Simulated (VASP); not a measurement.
A calculation with VASP 6.6.1 of LiHPd (ASE script, structure typed inline):

The input run.py:

```python
from ase import Atoms
from ase.calculators.vasp import Vasp
from ase.dft.bandgap import bandgap

atoms = Atoms(
    ['Pd', 'Li', 'H'],
    cell=[[2.7794667, 0.0, 0.0], [0.0, 2.7794667, 0.0], [0.0, 0.0, 3.90431543]],
    scaled_positions=[[0.0, 0.0, 0.0], [0.5, 0.5, 0.5], [0.5, 0.5, 0.0]],
    pbc=True,
)
calc = Vasp(
    directory='calc',
    xc='pbesol',
    pp='PBE',
    setups='recommended',
    pp_version='54',
    prec='Accurate',
    encut=520,
    ediff=1e-07,
    ismear=0,
    sigma=0.1,
    lreal=False,
    lasph=True,
    nelm=60,
    algo='Fast',
    isif=2,
    lwave=False,
    lcharg=True,
    lelf=True,
    lvhar=True,
    kpts=[10, 10, 7],
    gamma=True,
    nbands=14,
)
atoms.calc = calc

print('energy (eV):', atoms.get_potential_energy())
print('free energy (eV):', atoms.get_potential_energy(force_consistent=True))
print('forces (eV/A):')
print(atoms.get_forces())
print('stress (eV/A^3, Voigt):', atoms.get_stress())
print('Fermi level (eV):', calc.get_fermi_level())
gap, top, bottom = bandgap(calc)
print('band gap (eV):', gap, 'from (spin, k, band)', top, 'to', bottom)
```

Potentials or basis: VASP PAW PBE potentials, release 54 (Pd, Li_sv, H).

Command:

```sh
$ python run.py
```

The cell comes from a database or a generator and needn't be the stable form of this composition.

Write the same calculation in another form: native input, structure from a POSCAR.

As run:

INCAR

```
  ALGO = Fast
  EDIFF = 1E-6
  ENCUT = 520
  GGA = PS
  ISIF = 2
  ISMEAR = 0
  LASPH = True
  LCHARG = True
  LELF = True
  LREAL = False
  LVHAR = True
  LWAVE = False
  NBANDS = 14
  NELM = 100
  PREC = Accurate
  SIGMA = 0.1
```

KPOINTS

```
k-points
0
Gamma
  10 10 7
```

Contents of POSCAR:

```
LiHPd
1.0
    2.7794667000      0.0000000000      0.0000000000
    0.0000000000      2.7794667000      0.0000000000
    0.0000000000      0.0000000000      3.9043154300
Pd Li H
1 1 1
Cartesian
    0.0000000000      0.0000000000      0.0000000000
    1.3897333500      1.3897333500      1.9521577150
    1.3897333500      1.3897333500      0.0000000000
```

Potentials or basis: VASP PAW PBE potentials, release 54 (Pd, Li_sv, H).

Command:

```bash
$ cat potpaw_PBE.54/Pd/POTCAR potpaw_PBE.54/Li_sv/POTCAR potpaw_PBE.54/H/POTCAR > POTCAR
$ mpirun -np 1 vasp_std > vasp.out
```

Both were run:

|  | ASE script, structure typed inline | native input, structure from a POSCAR |
| --- | --- | --- |
| Band gap on the k mesh | none (metal or under the smearing width) | none (metal or under the smearing width) |

Keys that steer only the numerical path or the files written may differ.

Caveat: the PAW data sets were made with another functional, which shifts forces and pressure a little.

Of two timed runs behind this (PBEsol single point; inputs of 3 atoms), the shorter took 15 s of wall time and the longer 21 s, on one MPI rank of Intel Xeon 6975P-C (Granite Rapids). The hosts were shared, so the times are rough.
